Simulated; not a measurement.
# HgS: what changed settings do

The reference input for the program (plane-wave DFT with PAW):

```yaml
crystal:
  lattice:
    - [0.0, 2.9696625333, 2.9696625333]
    - [2.9696625333, 0.0, 2.9696625333]
    - [2.9696625333, 2.9696625333, 0.0]
  atoms:
    - { symbol: Hg, position: [0.0, 0.0, 0.0] }
    - { symbol: S, position: [0.25, 0.25, 0.25] }
basis:
  ecutwfc: 420
kpoints:
  mp_grid: { grid: [4, 4, 4] }
hamiltonian:
  xc: pbe
scf:
  occupations: { method: gaussian, width: 0.1 }
output:
  forces: true
  stress: true
  eigenvalues: true
```

Command:

```bash
dft run input.yaml --threads 1 --pin off --max-ram 1331MiB --backend cpu --events-out ev --progress --plain --runs-dir out
```

The run converges in 6 SCF iterations on 8 irreducible k-points: pressure 1.69 GPa, no gap.

These settings were drawn at random to show what each does; none of the numbers is a converged property of the crystal. Each trial's input is given as a difference from the reference's; energies are extrapolated to zero smearing where there is one, and pressure is positive in compression. Charged cells sit in a uniform background, and their pressures hang on that convention.

Trial 1 (volume scaled):

```diff
 crystal:
   lattice:
-    - [0.0, 2.9696625333, 2.9696625333]
-    - [2.9696625333, 0.0, 2.9696625333]
-    - [2.9696625333, 2.9696625333, 0.0]
+    - [0.0, 3.1557373386, 3.1557373386]
+    - [3.1557373386, 0.0, 3.1557373386]
+    - [3.1557373386, 3.1557373386, 0.0]
 basis:
-  ecutwfc: 420
+  ecutwfc: "10 Ha"
 kpoints:
-  mp_grid: { grid: [4, 4, 4] }
+  mp_grid: { grid: [4, 4, 4], shift: [0.5, 0.5, 0] }
 output:
-  forces: true
+  forces: false
```

The run converges in 7 SCF iterations on 11 irreducible k-points: energy 327 meV per atom above the reference, pressure -5.23 GPa, gap on the sampled k-points 1.03 eV (the reference is a metal, so it comes from the sampling or the changed settings). It warns that the cutoff lies under the recommended one, 420 eV for these potentials; that the mesh lowers the symmetry.

Trial 2:

```diff
 basis:
+  ecutrho_ratio: 2
 kpoints:
-  mp_grid: { grid: [4, 4, 4] }
+  mp_grid: { grid: [4, 4, 4], shift: [0.7, 0.78, 0.8] }
 hamiltonian:
-  xc: pbe
+  xc: pbesol
 scf:
+  lower_state_search: "off"
+  max_iter: 30
+  convergence: { dr2_threshold: "1e-8 eV" }
```

The run converges in 7 SCF iterations on 64 irreducible k-points: pressure -1.65 GPa, largest force 0.029 eV/Å, gap on the sampled k-points 0.32 eV (the reference is a metal, so it comes from the sampling or the changed settings). It warns that the density cutoff lies under the recommended one; that the SCF threshold is loose for the stress; that the mesh lowers the symmetry.

Trial 3:

```diff
 hamiltonian:
-  xc: pbe
+  xc: rpbe
 scf:
+  mixing: { beta: 0.5, ndim: 12, preconditioner: kerker }
+  initial_density: { chi_scale: 0, normalization: atom }
+  max_iter: 72
```

The run converges in 8 SCF iterations on 8 irreducible k-points: pressure 3.80 GPa, no gap.

Trial 4:

```diff
 kpoints:
+  mesh: [4, 4, 4]
 scf:
+  max_iter: 55
```

The program refuses the input:

```text
Error: YAML parse error: error: line 13 column 3: unknown field `mesh`, expected one of mp_grid, list, band_path, initial_grid, further_shifts
```

Trial 5:

```diff
+total_charge: -0.5
 hamiltonian:
-  xc: pbe
+  xc: revpbe
 scf:
-  occupations: { method: gaussian, width: 0.1 }
+  occupations: { method: fermi_dirac, width: 0.038 }
```

The run converges in 8 SCF iterations on 8 irreducible k-points: pressure 8.73 GPa (with the neutralising background of the charged cell), no gap.

Trial 6:

```diff
 basis:
+  xc_grid: 3
 scf:
-  occupations: { method: gaussian, width: 0.1 }
+  occupations: { method: fermi_dirac, width: 0.0022 }
```

The run converges in 6 SCF iterations on 8 irreducible k-points: energy 0.57 meV per atom above the reference, pressure 1.69 GPa, no gap.

Trial 7:

```diff
 crystal:
+  symmetry: { time_reversal: false }
+total_charge: 1
 kpoints:
-  mp_grid: { grid: [4, 4, 4] }
+  mp_grid: { kspacing: 0.92 }
 scf:
-  occupations: { method: gaussian, width: 0.1 }
+  occupations: { method: fermi_dirac, width: "100 K" }
```

The program refuses the input:

```text
Error: inconsistent input (crystal.symmetry.time_reversal, crystal.symmetry.detect): time_reversal: false is refused where crystal.symmetry.detect is not typed false — with detection left on, false cannot take time reversal from the run: detection, or the section that takes its place, decides whether it is kept …
```

Next try, with these keys changed back:

```diff
 crystal:
-  symmetry: { time_reversal: false }
```

The run converges in 10 SCF iterations on 3 irreducible k-points: pressure -3.80 GPa (with the neutralising background of the charged cell), no gap.

Trial 8:

```diff
 basis:
+  precision: f64
 hamiltonian:
+  dispersion: d3bj
 output:
-  eigenvalues: true
+  eigenvalues: false
```

The run converges in 6 SCF iterations on 8 irreducible k-points: pressure -0.41 GPa.

Trial 9:

```diff
 crystal:
   atoms:
-    - { symbol: Hg, position: [0.0, 0.0, 0.0] }
-    - { symbol: S, position: [0.25, 0.25, 0.25] }
+    - { symbol: Hg, position: [0.741, 0.406, 0.529] }
+    - { symbol: S, position: [0.991, 0.656, 0.779] }
 basis:
-  ecutwfc: 420
+  ecutwfc: 500
+  precision: f64
 kpoints:
-  mp_grid: { grid: [4, 4, 4] }
+  mp_grid: { grid: [2, 2, 2], shift: [0.5, 0.5, 0] }
 hamiltonian:
+  pseudopotentials: { kind: nc }
 scf:
+  max_iter: 4
+magnetization:
+  spin_polarized: true
+  initial_magnetization: 4.0
```

It warns that the cutoff lies under the recommended one, 898 eV for these potentials; that the mesh lowers the symmetry. The run stops unconverged after 4 SCF iterations:

```text
Error: did not converge after 4 iterations: magnetization_residual = 3.56e-1 (threshold 1.00e-7), under the density mixer `msr1`, which `scf.mixing.algorithm: auto` chose by the deck's other keys (type `scf.mixing.algorithm: msr1` to keep it); raise `scf.max_iter` …
```

Next try, with these keys changed back:

```diff
 scf:
-  max_iter: 4
+  max_iter: 50
```

The run converges in 15 SCF iterations on 3 irreducible k-points: pressure 0.46 GPa (unreliable at so low a cutoff), gap on the sampled k-points 3.23 eV (the reference is a metal, so it comes from the sampling or the changed settings), cell moment 0.00 μB. It warns that the cutoff lies under the recommended one, 898 eV for these potentials; that the starting moments were lost; that the mesh lowers the symmetry.

Trial 10 (volume scaled):

```diff
 crystal:
   lattice:
-    - [0.0, 2.9696625333, 2.9696625333]
-    - [2.9696625333, 0.0, 2.9696625333]
-    - [2.9696625333, 2.9696625333, 0.0]
+    - [0.0, 2.6442874679, 2.6442874679]
+    - [2.6442874679, 0.0, 2.6442874679]
+    - [2.6442874679, 2.6442874679, 0.0]
 basis:
-  ecutwfc: 420
+  ecutwfc: 580
+  ecutrho_ratio: 6
 scf:
+  max_iter: 80
+  convergence: { dr2_threshold: "1e-11 eV" }
 output:
-  forces: true
+  forces: false
```

The run converges in 8 SCF iterations on 8 irreducible k-points: energy 869 meV per atom above the reference, pressure 47.44 GPa, no gap.

Cost: 11 of the runs behind this (inputs of 2 atoms; 1 unconverged or failed) lasted 1.7 to 8.8 s of wall time each (median 2.1 s), on one thread (processor not recorded). Of these: PBE+D3(BJ) single point, 1.7 s; PBE single point (6 runs), 1.7 to 3.5 s each; RPBE single point, 2.2 s; revPBE single point, 2.6 s; PBEsol single point, 8.8 s. This isn't a like-for-like benchmark. The program was a development build.
